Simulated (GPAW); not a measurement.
# CdO (Monteponite) (Fm-3m) in GPAW: notebook

Aim: see how the results for CdO (Monteponite) move with the level of theory and the settings. Levels: PBE, BP86, BLYP. Tasks: band structure, equation of state, elastic constants.

All numbers are computed with GPAW 26.7.0; they aren't measurements. Logs are shortened: lines on timing, memory, paths and dates and some standing lists are left out, and cuts for length are marked. The log counts tension as positive stress, the text compression.

### Step 1. The crystal as given

It takes space group Fm-3m (No. 225, cubic). The conventional cell has a = 4.699 Å, b = 4.699 Å, c = 4.699 Å, α = 90.00°, β = 90.00°, γ = 90.00°. Around Cd (site symmetry m-3m) lie 6 O at 2.35 Å. O (site symmetry m-3m) is surrounded by 6 Cd at 2.35 Å.

### Step 2. Band structure, PBE

run.py reads:

```python
from ase.dft.bandgap import bandgap
from ase.io import write
from ase.spacegroup import crystal
from gpaw import GPAW

# Cd 4a
# O 4b
atoms = crystal(['Cd', 'O'],
                basis=[[0.0, 0.0, 0.0],
                       [0.5, 0.0, 0.0]],
                spacegroup=225, setting=1,  # Fm-3m
                cellpar=[4.699, 4.699, 4.699, 90.0, 90.0, 90.0],
                primitive_cell=True)

calc = GPAW(mode='lcao',
            h=0.16,
            basis='dzp',
            xc='PBE',
            kpts={'size': (8, 8, 8), 'gamma': True},
            occupations={'name': 'fermi-dirac', 'width': 0.05},
            convergence={'density': 1e-05, 'energy': 1e-05},
            maxiter=150,
            txt='gpaw.txt')
atoms.calc = calc
energy = atoms.get_potential_energy()
forces = atoms.get_forces()
calc.write('gs.gpw')
write('result.traj', atoms)
print(f'Energy: {energy:.6f} eV')
print('Forces (eV/A):')
print(forces.round(4))
print('Fermi level:', round(calc.get_fermi_level(), 4), 'eV')
print(f'Gap: {bandgap(calc)[0]:.4f} eV, direct: {bandgap(calc, direct=True)[0]:.4f} eV')

path = atoms.cell.bandpath('GXWKGLUWLK,UX', npoints=60, eps=1e-4)
bs_calc = calc.fixed_density(kpts=path, symmetry='off', txt='bands.txt')
bs = bs_calc.band_structure()
bs.write('bs.json')
print(f'Gap on the path: {bandgap(bs_calc)[0]:.4f} eV')
```

Potentials or basis: GPAW PAW data sets (gpaw-data 1.2.1), lcao:dzp.

On the command line:

```bash
OMP_NUM_THREADS=1 python run.py
```

gpaw.txt:

```text
__  _  _
 | _ |_)|_||  |
 |__||  | ||/\| - 26.7.0

Input parameters:
  mode=LCAO(),
  basis={'default': 'dzp'},
  convergence={'density': 1e-05, 'energy': 1e-05},
  h=0.16,
  kpts=MonkhorstPack(size=(8, 8, 8), gamma=True),
  maxiter=150,
  occupations=Occupations(name='fermi-dirac', width=0.05),
  xc=XC(name='PBE')

               O

       Cd

Atoms  # Å, Bohr magnetons
|   | symbol |        x |        y |        z |    initial magnetic moments |
|---|--------|----------|----------|----------|-----------------------------|
| 0 |     Cd | 0.000000 | 0.000000 | 0.000000 | ( 0.0000,  0.0000,  0.0000) |
| 1 |      O | 2.349500 | 2.349500 | 2.349500 | ( 0.0000,  0.0000,  0.0000) |

Unit cell  # Å
| periodic |        x |        y |        z |  lengths |    angles |
|----------|----------|----------|----------|----------|-----------|
|      yes | 0.000000 | 2.349500 | 2.349500 | 3.322695 | 60.000000 |
|      yes | 2.349500 | 0.000000 | 2.349500 | 3.322695 | 60.000000 |
|      yes | 2.349500 | 2.349500 | 0.000000 | 3.322695 | 60.000000 |

Number of symmetries: 48
Symmetry operations  # r_c * U_cc + t_c -> r_c
|    | kind |            matrix            |
|----|------|------------------------------|
|  0 |  σ   |  1, 0, 0,  1, 0,-1,  1,-1, 0 |
|  1 |  C2  |  1, 0, 0,  1,-1, 0,  1, 0,-1 |
|  2 |  E   |  1, 0, 0,  0, 1, 0,  0, 0, 1 |
|  3 |  σ   |  1, 0, 0,  0, 0, 1,  0, 1, 0 |
|  4 |  C4  |  1, 0,-1,  1, 0, 0,  1,-1, 0 |
|  5 |  S6  |  1, 0,-1,  1,-1, 0,  1, 0, 0 |
|  6 |  σ   |  1, 0,-1,  0, 1,-1,  0, 0,-1 |
|  7 |  C3  |  1, 0,-1,  0, 0,-1,  0, 1,-1 |
|  8 |  S6  |  1,-1, 0,  1, 0, 0,  1, 0,-1 |
|  9 |  C4  |  1,-1, 0,  1, 0,-1,  1, 0, 0 |
| 10 |  C3  |  1,-1, 0,  0,-1, 1,  0,-1, 0 |
| 11 |  σ   |  1,-1, 0,  0,-1, 0,  0,-1, 1 |
| 12 |  σ   |  0, 1, 0,  1, 0, 0,  0, 0, 1 |
| 13 |  C4  |  0, 1, 0,  0, 1,-1, -1, 1, 0 |
| 14 |  C3  |  0, 1, 0,  0, 0, 1,  1, 0, 0 |
| 15 |  S6  |  0, 1, 0, -1, 1, 0,  0, 1,-1 |
| 16 |  C2  |  0, 1,-1,  1, 0,-1,  0, 0,-1 |
[... 17 lines left out ...]
| 34 |  S4  |  0,-1, 0,  0,-1, 1,  1,-1, 0 |
| 35 |  C2  |  0,-1, 0, -1, 0, 0,  0, 0,-1 |
| 36 |  C2  | -1, 1, 0,  0, 1, 0,  0, 1,-1 |
| 37 |  S6  | -1, 1, 0,  0, 1,-1,  0, 1, 0 |
| 38 |  S4  | -1, 1, 0, -1, 0, 1, -1, 0, 0 |
| 39 |  C3  | -1, 1, 0, -1, 0, 0, -1, 0, 1 |
| 40 |  S6  | -1, 0, 1,  0, 0, 1,  0,-1, 1 |
| 41 |  C2  | -1, 0, 1,  0,-1, 1,  0, 0, 1 |
| 42 |  C3  | -1, 0, 1, -1, 1, 0, -1, 0, 0 |
| 43 |  S4  | -1, 0, 1, -1, 0, 0, -1, 1, 0 |
| 44 |  C2  | -1, 0, 0,  0, 0,-1,  0,-1, 0 |
| 45 |  i   | -1, 0, 0,  0,-1, 0,  0, 0,-1 |
| 46 |  σ   | -1, 0, 0, -1, 1, 0, -1, 0, 1 |
| 47 |  C2  | -1, 0, 0, -1, 0, 1, -1, 1, 0 |

BZ-sampling:
  Number of BZ points: 512
  Number of IBZ points: 29

  Monkhorst-Pack size: [8, 8, 8]
  Monkhorst-Pack shift: [0.0625, 0.0625, 0.0625]

K-points  # in reciprocal-cell coordinates
|     |                                coordinates |     weight |
|-----|--------------------------------------------|------------|
|   0 | (  0.00000000,   0.00000000,   0.00000000) | 0.00195312 |
|   1 | (  0.12500000,   0.12500000,   0.00000000) | 0.01171875 |
|   2 | (  0.12500000,   0.12500000,   0.12500000) | 0.01562500 |
|   3 | (  0.25000000,   0.12500000,   0.12500000) | 0.02343750 |
|   4 | (  0.25000000,   0.25000000,   0.00000000) | 0.01171875 |
|   5 | (  0.25000000,   0.25000000,   0.12500000) | 0.04687500 |
|   6 | (  0.25000000,   0.25000000,   0.25000000) | 0.01562500 |
|   7 | (  0.37500000,   0.25000000,  -0.37500000) | 0.04687500 |
|   8 | (  0.37500000,   0.25000000,   0.12500000) | 0.04687500 |
|   9 | (  0.37500000,   0.25000000,   0.25000000) | 0.04687500 |
| ... |                                            |            |
|  28 | (  0.50000000,   0.50000000,   0.50000000) | 0.00781250 |

basis functions: 34
Spin-components: 1 (collinear spins)
Bands:           13
Projectors:      11
Spin-degeneracy: 2
Datatype:        <class 'complex'>

Parallelization:
  kpt:    1
  domain: 1
  band:   1

Density:
  Valence electrons: 18.0
  Components: 1
  Grid points: [16 16 16]
  Charge: 0.0  # |e|

Potential:
  Grid points: [16 16 16]

species:
  Cd:
    name:    Cadmium
    Z:       48.0
    valence: 12
    core:    36
    charge:  0.0  # [|e|]
    compensation charges:
      type: gauss
      rc: 0.38  # [Å]
      lmax: 2
    cutoffs:
      filter: 2.12  # [Å]
      core: 2.62  # [Å]
    projectors
    | kind |    occ | energy [eV] | rcut [Å] |
    |------|--------|-------------|----------|
    |   5s |  2.000 |      -5.655 |    1.191 |
    |   5p |  0.000 |      -1.186 |    1.228 |
    |   4d | 10.000 |     -11.739 |    1.164 |
    |    s |        |      21.556 |    1.191 |
    |    p |        |      26.026 |    1.228 |
    |    d |        |      15.473 |    1.164 |

    LCAO basis set for Cd:
      Name: dzp
      File: <dir>
      Number of radial functions: 7
      Number of spherical harmonics: 21
        l=0, rc=8.5781 Bohr: 5s-sz confined orbital
        l=1, rc=12.6406 Bohr: 5p-sz confined orbital
        l=2, rc=4.9062 Bohr: 4d-sz confined orbital
        l=0, rc=5.0625 Bohr: 5s-dz split-valence wave
        l=1, rc=7.7188 Bohr: 5p-dz split-valence wave
        l=2, rc=2.9844 Bohr: 4d-dz split-valence wave
        l=1, rc=8.5781 Bohr: p-type Gaussian polarization
      Number of RI-basis functions 0

  O:
    name:    Oxygen
    Z:       8.0
    valence: 6
    core:    2
    charge:  0.0  # [|e|]
    compensation charges:
      type: gauss
[... 76 lines left out ...]
|  0 |  σ   |  1, 0, 0,  1, 0,-1,  1,-1, 0 |
|  1 |  C2  |  1, 0, 0,  1,-1, 0,  1, 0,-1 |
|  2 |  E   |  1, 0, 0,  0, 1, 0,  0, 0, 1 |
|  3 |  σ   |  1, 0, 0,  0, 0, 1,  0, 1, 0 |
|  4 |  C4  |  1, 0,-1,  1, 0, 0,  1,-1, 0 |
|  5 |  S6  |  1, 0,-1,  1,-1, 0,  1, 0, 0 |
|  6 |  σ   |  1, 0,-1,  0, 1,-1,  0, 0,-1 |
|  7 |  C3  |  1, 0,-1,  0, 0,-1,  0, 1,-1 |
|  8 |  S6  |  1,-1, 0,  1, 0, 0,  1, 0,-1 |
|  9 |  C4  |  1,-1, 0,  1, 0,-1,  1, 0, 0 |
| 10 |  C3  |  1,-1, 0,  0,-1, 1,  0,-1, 0 |
| 11 |  σ   |  1,-1, 0,  0,-1, 0,  0,-1, 1 |
| 12 |  σ   |  0, 1, 0,  1, 0, 0,  0, 0, 1 |
| 13 |  C4  |  0, 1, 0,  0, 1,-1, -1, 1, 0 |
| 14 |  C3  |  0, 1, 0,  0, 0, 1,  1, 0, 0 |
| 15 |  S6  |  0, 1, 0, -1, 1, 0,  0, 1,-1 |
| 16 |  C2  |  0, 1,-1,  1, 0,-1,  0, 0,-1 |
[... 17 lines left out ...]
| 34 |  S4  |  0,-1, 0,  0,-1, 1,  1,-1, 0 |
| 35 |  C2  |  0,-1, 0, -1, 0, 0,  0, 0,-1 |
| 36 |  C2  | -1, 1, 0,  0, 1, 0,  0, 1,-1 |
| 37 |  S6  | -1, 1, 0,  0, 1,-1,  0, 1, 0 |
| 38 |  S4  | -1, 1, 0, -1, 0, 1, -1, 0, 0 |
| 39 |  C3  | -1, 1, 0, -1, 0, 0, -1, 0, 1 |
| 40 |  S6  | -1, 0, 1,  0, 0, 1,  0,-1, 1 |
| 41 |  C2  | -1, 0, 1,  0,-1, 1,  0, 0, 1 |
| 42 |  C3  | -1, 0, 1, -1, 1, 0, -1, 0, 0 |
| 43 |  S4  | -1, 0, 1, -1, 0, 0, -1, 1, 0 |
| 44 |  C2  | -1, 0, 0,  0, 0,-1,  0,-1, 0 |
| 45 |  i   | -1, 0, 0,  0,-1, 0,  0, 0,-1 |
| 46 |  σ   | -1, 0, 0, -1, 1, 0, -1, 0, 1 |
| 47 |  C2  | -1, 0, 0, -1, 0, 1, -1, 1, 0 |

BZ-sampling:
  Number of BZ points: 512
  Number of IBZ points: 29

  Monkhorst-Pack size: [8, 8, 8]
  Monkhorst-Pack shift: [0.0625, 0.0625, 0.0625]

K-points  # in reciprocal-cell coordinates
|     |                                coordinates |     weight |
|-----|--------------------------------------------|------------|
|   0 | (  0.00000000,   0.00000000,   0.00000000) | 0.00195312 |
|   1 | (  0.12500000,   0.12500000,   0.00000000) | 0.01171875 |
|   2 | (  0.12500000,   0.12500000,   0.12500000) | 0.01562500 |
|   3 | (  0.25000000,   0.12500000,   0.12500000) | 0.02343750 |
|   4 | (  0.25000000,   0.25000000,   0.00000000) | 0.01171875 |
|   5 | (  0.25000000,   0.25000000,   0.12500000) | 0.04687500 |
|   6 | (  0.25000000,   0.25000000,   0.25000000) | 0.01562500 |
|   7 | (  0.37500000,   0.25000000,  -0.37500000) | 0.04687500 |
|   8 | (  0.37500000,   0.25000000,   0.12500000) | 0.04687500 |
|   9 | (  0.37500000,   0.25000000,   0.25000000) | 0.04687500 |
| ... |                                            |            |
|  28 | (  0.50000000,   0.50000000,   0.50000000) | 0.00781250 |

basis functions: 34
Spin-components: 1 (collinear spins)
Bands:           13
Projectors:      11
Spin-degeneracy: 2
Datatype:        <class 'complex'>

Parallelization:
  kpt:    1
  domain: 1
  band:   1

Density:
  Valence electrons: 18.0
  Components: 1
  Grid points: [16 16 16]
  Charge: 0.0  # |e|

Potential:
  Grid points: [16 16 16]

species:
  Cd:
    name:    Cadmium
    Z:       48.0
    valence: 12
    core:    36
    charge:  0.0  # [|e|]
    compensation charges:
      type: gauss
      rc: 0.38  # [Å]
      lmax: 2
    cutoffs:
      filter: 2.12  # [Å]
      core: 2.62  # [Å]
    projectors
    | kind |    occ | energy [eV] | rcut [Å] |
    |------|--------|-------------|----------|
    |   5s |  2.000 |      -5.655 |    1.191 |
    |   5p |  0.000 |      -1.186 |    1.228 |
    |   4d | 10.000 |     -11.739 |    1.164 |
    |    s |        |      21.556 |    1.191 |
    |    p |        |      26.026 |    1.228 |
    |    d |        |      15.473 |    1.164 |

    LCAO basis set for Cd:
      Name: dzp
      File: <dir>
      Number of radial functions: 7
      Number of spherical harmonics: 21
        l=0, rc=8.5781 Bohr: 5s-sz confined orbital
        l=1, rc=12.6406 Bohr: 5p-sz confined orbital
        l=2, rc=4.9062 Bohr: 4d-sz confined orbital
        l=0, rc=5.0625 Bohr: 5s-dz split-valence wave
        l=1, rc=7.7188 Bohr: 5p-dz split-valence wave
        l=2, rc=2.9844 Bohr: 4d-dz split-valence wave
        l=1, rc=8.5781 Bohr: p-type Gaussian polarization
      Number of RI-basis functions 0

  O:
    name:    Oxygen
    Z:       8.0
    valence: 6
    core:    2
    charge:  0.0  # [|e|]
    compensation charges:
      type: gauss
      rc: 0.21  # [Å]
      lmax: 2
    cutoffs:
      filter: 1.17  # [Å]
      core: 0.83  # [Å]
    projectors
    | kind |    occ | energy [eV] | rcut [Å] |
    |------|--------|-------------|----------|
    |   2s |  2.000 |     -23.961 |    0.688 |
    |   2p |  4.000 |      -9.029 |    0.598 |
    |    s |        |       3.251 |    0.688 |
    |    p |        |      18.182 |    0.598 |
    |    d |        |       0.000 |    0.619 |

    LCAO basis set for O:
      Name: dzp
      File: <dir>
      Number of radial functions: 5
      Number of spherical harmonics: 13
        l=0, rc=4.3438 Bohr: 2s-sz confined orbital
        l=1, rc=5.3906 Bohr: 2p-sz confined orbital
        l=0, rc=2.2969 Bohr: 2s-dz split-valence wave
        l=1, rc=2.8906 Bohr: 2p-dz split-valence wave
        l=2, rc=5.3906 Bohr: d-type Gaussian polarization
      Number of RI-basis functions 0

Reference energy: -154213.970638  # eV

eigensolver:
  <gpaw.new.lcao.eigensolver.LCAOEigensolver object>
density mixing:
  MSR1-Mixer
  Pratt-step length: 0.05
  Maximum mixing coefficient: 0.75
  Old densities: 10
  SVD Regularization: 0.005
  Good broyden scale: 1.0
  Trust region scale: 1.0
  Backstep threshold: 4.0
  History deletion threshold: 6.0
  Fourier metric: weight=20.0, sigma=0.015

occupation numbers:
  Fermi-Dirac:
    width: 0.0500  # eV

FastPoissonSolver using
    Stencil: 12*3+1=37 point O(h^6) finite-difference Laplacian
    FFT axes: [np.int64(0), np.int64(1), np.int64(2)]
    FST axes: []

xc functional:
  name: PBE with 2 nearest neighbor stencil
interpolation: tri-quintic # 5. degree polynomial

convergence criteria:
- Maximum integral of absolute [dens]ity change: 1e-05 electrons / valence electron
- Maximum [total energy] change in last 3 cyles: 1e-05 eV / valence electron
- Maximum integral of absolute [eigenst]ate change: 4e-08 eV^2 / valence electron
maximum number of iterations: 150

SCF iterations
|iter     | |      energy | eigst |  dens |
|---------|-|-------------|-------|-------|
|iter:   1| |   -8.064596 |      c|       |
|iter:   2| |   -7.813937 |      c| -1.08 |
|iter:   3| |   -7.246024 |      c| -1.13 |
|iter:   4| |   -7.237480 |      c| -1.56 |
|iter:   5| |   -7.233245 |      c| -1.80 |
|iter:   6| |   -7.233223 |      c| -3.35 |
|iter:   7| |   -7.233224c|      c| -4.11 |
|iter:   8| |   -7.233225c|      c| -4.50 |
|iter:   9| |   -7.233225c|      c| -6.33c|

Converged in 9 steps
Energy contributions relative to reference atoms: (reference = -154213.970638)

Energy contributions:
  Kinetic:          22.478471
  Coulomb:         -18.780846
  Zero:              0.431157
  External:          0.000000
  Xc:              -11.361541
  Entropy:          -0.000930
  Spinorbit:         0.000000
  ----------------------------
  Free energy:      -7.233690
  Extrapolated:     -7.233225

dipole moment: (-15.284244, -15.284244, -15.284244)  # |e|*Ang

Fermi level: 6.581
Eigenvalues  # (at kpt = [0.000, 0.000, 0.000])
| band index |      eig [eV] | occ [0-2] |
|------------|---------------|-----------|
|          0 |       -10.979 |     2.000 |
|        ... |               |           |
|          2 |        -0.244 |     2.000 |
|          3 |        -0.243 |     2.000 |
|          4 |         0.033 |     2.000 |
|          5 |         0.033 |     2.000 |
|          6 |         5.074 |     2.000 |
|          7 |         5.074 |     2.000 |
|          8 |         5.099 |     2.000 |
|          9 |         5.988 |     2.000 |
|         10 |        24.656 |     0.000 |
|         11 |        24.656 |     0.000 |
|         12 |        24.656 |     0.000 |

No gap
No difference between direct/indirect transitions

Forces  # eV/Ang
|        x |        y |        z |
|----------|----------|----------|
|  0.00000 | -0.00000 |  0.00000 |  # Cd   0
| -0.00000 | -0.00000 | -0.00000 |  # O    1

# Writing to gs.gpw (mode='')
```

Wall time 1.9 min (1 thread of Intel Xeon 6975P-C (Granite Rapids), shared host); peak memory 0.21 GiB.

What came out:

* Free energy: -7.2337 eV
* Band gap along the path: none (metal or under the smearing width)

Levels at the corners of the path, in eV from the Fermi level:
```
point  band 5  band 6  band 7  band 8  band 9  band 10
    Γ   -6.55   -6.55   -1.51   -1.51   -1.48    -0.59
    X   -6.15   -5.85   -4.50   -2.48   -2.47     3.77
    W   -6.15   -5.96   -3.16   -3.15   -2.01     5.91
    K   -6.23   -6.14   -3.56   -3.02   -1.42     5.35
    Γ   -6.55   -6.55   -1.51   -1.51   -1.48    -0.59
    L   -6.29   -6.29   -3.94   -0.14   -0.14     4.44
    U   -6.23   -6.14   -3.56   -3.02   -1.42     5.35
    W   -6.15   -5.96   -3.16   -3.15   -2.01     5.91
    L   -6.29   -6.29   -3.94   -0.14   -0.14     4.44
    K   -6.23   -6.14   -3.56   -3.02   -1.42     5.35
    U   -6.23   -6.14   -3.56   -3.02   -1.42     5.35
    X   -6.15   -5.85   -4.50   -2.48   -2.47     3.77
```

Caveat: the real-space grid adds noise to forces; the basis of atomic orbitals isn't converged, which shifts pressures, moduli and gaps.

### Step 3. Equation of state, PBE

run.py reads:

```python
from ase.eos import EquationOfState
from ase.io import Trajectory, read
from ase.units import GPa
from gpaw import GPAW

atoms = read('POSCAR')

traj = Trajectory('eos.traj', 'w')
volumes, energies = [], []
for x in [0.94, 0.96, 0.98, 1.0, 1.02, 1.04, 1.06]:
    a = atoms.copy()
    a.set_cell(atoms.cell * x**(1 / 3), scale_atoms=True)
    calc = GPAW(mode='lcao',
                h=0.18,
                basis='sz(dzp)',
                xc='PBE',
                kpts={'size': (8, 8, 8), 'gamma': True},
                occupations={'name': 'fermi-dirac', 'width': 0.05},
                convergence={'density': 1e-05, 'energy': 1e-05},
                maxiter=150,
                txt=f'eos-{x:.2f}.txt')
    a.calc = calc
    energies.append(a.get_potential_energy(force_consistent=True))
    volumes.append(a.get_volume())
    calc.write(f'eos-{x:.2f}.gpw')
    traj.write(a)
    print(f'{x:.2f} {volumes[-1]:10.4f} A^3 {energies[-1]:14.6f} eV', flush=True)

v0, e0, B = EquationOfState(volumes, energies, eos='birchmurnaghan').fit()
print(f'V0 = {v0:.4f} A^3, E0 = {e0:.6f} eV, B0 = {B / GPa:.2f} GPa')
```

POSCAR reads:

```
CdO
1.0
    0.0000000000      2.3495000000      2.3495000000
    2.3495000000      0.0000000000      2.3495000000
    2.3495000000      2.3495000000      0.0000000000
Cd O
1 1
Direct
    0.0000000000      0.0000000000      0.0000000000
    0.5000000000      0.5000000000      0.5000000000
```

Potentials or basis: GPAW PAW data sets (gpaw-data 1.2.1), lcao:sz(dzp).

On the command line:

```bash
OMP_NUM_THREADS=1 python run.py
```

Standard output:

```text
__  _  _
 | _ |_)|_||  |
 |__||  | ||/\| - 26.7.0

Input parameters:
  mode=LCAO(),
  basis={'default': 'sz(dzp)'},
  convergence={'density': 1e-05, 'energy': 1e-05},
  h=0.18,
  kpts=MonkhorstPack(size=(8, 8, 8), gamma=True),
  maxiter=150,
  occupations=Occupations(name='fermi-dirac', width=0.05),
  xc=XC(name='PBE')

              O

       Cd

Atoms  # Å, Bohr magnetons
|   | symbol |        x |        y |        z |    initial magnetic moments |
|---|--------|----------|----------|----------|-----------------------------|
| 0 |     Cd | 0.000000 | 0.000000 | 0.000000 | ( 0.0000,  0.0000,  0.0000) |
| 1 |      O | 2.301538 | 2.301538 | 2.301538 | ( 0.0000,  0.0000,  0.0000) |

Unit cell  # Å
| periodic |        x |        y |        z |  lengths |    angles |
[... 408 lines left out ...]
maximum number of iterations: 150

SCF iterations
|iter     | |      energy | eigst |  dens |
|---------|-|-------------|-------|-------|
|iter:   1| |   -7.548400 |      c|       |
|iter:   2| |   -7.273728 |      c| -1.04 |
|iter:   3| |   -6.511738 |      c| -1.09 |
|iter:   4| |   -6.506984 |      c| -1.81 |
|iter:   5| |   -6.505891 |      c| -2.07 |
|iter:   6| |   -6.505883 |      c| -3.62 |
|iter:   7| |   -6.505883c|      c| -4.39 |
|iter:   8| |   -6.505883c|      c| -5.37c|

Converged in 8 steps
Energy contributions relative to reference atoms: (reference = -154213.970638)

Energy contributions:
  Kinetic:          59.670293
  Coulomb:         -51.538703
  Zero:              0.415656
  External:          0.000000
  Xc:              -15.052685
  Entropy:          -0.000887
  Spinorbit:         0.000000
  ----------------------------
  Free energy:      -6.506327
  Extrapolated:     -6.505883

dipole moment: (-14.917769, -14.917769, -14.917769)  # |e|*Ang

Fermi level: 8.062
Eigenvalues  # (at kpt = [0.000, 0.000, 0.000])
| band index |      eig [eV] | occ [0-2] |
|------------|---------------|-----------|
|          0 |       -10.229 |     2.000 |
|        ... |               |           |
|          2 |         1.004 |     2.000 |
|          3 |         1.005 |     2.000 |
|          4 |         1.289 |     2.000 |
|          5 |         1.289 |     2.000 |
|          6 |         6.236 |     2.000 |
|          7 |         6.236 |     2.000 |
|          8 |         6.262 |     2.000 |
|          9 |         7.392 |     2.000 |
|         10 |        27.243 |     0.000 |
|         11 |        27.243 |     0.000 |
|         12 |        27.248 |     0.000 |

No gap
No difference between direct/indirect transitions
# Writing to eos-0.94.gpw (mode='')
```

stdout:

```text
0.94    24.3828 A^3      -6.506327 eV
0.96    24.9016 A^3      -6.556106 eV
0.98    25.4204 A^3      -6.591615 eV
1.00    25.9392 A^3      -6.614323 eV
1.02    26.4580 A^3      -6.625457 eV
1.04    26.9768 A^3      -6.626129 eV
1.06    27.4955 A^3      -6.617467 eV
V0 = 26.7524 A^3, E0 = -6.627054 eV, B0 = 156.34 GPa
```

It took 3.1 min on 1 thread of Intel Xeon 6975P-C (Granite Rapids), shared host; peak memory 0.2 GiB.

The run converged, but some of its settings lie outside the range that counts as converged, so its numbers aren't taken as properties of the crystal.

What came out:

```
Equilibrium volume                      : 13.38 Å³/atom
Bulk modulus                            : 156 GPa
Pressure derivative of the bulk modulus : 4.3
```

Caveat: the real-space grid adds noise to forces; the basis of atomic orbitals isn't converged, which shifts pressures, moduli and gaps.

(Continued in part 2 of 2.)
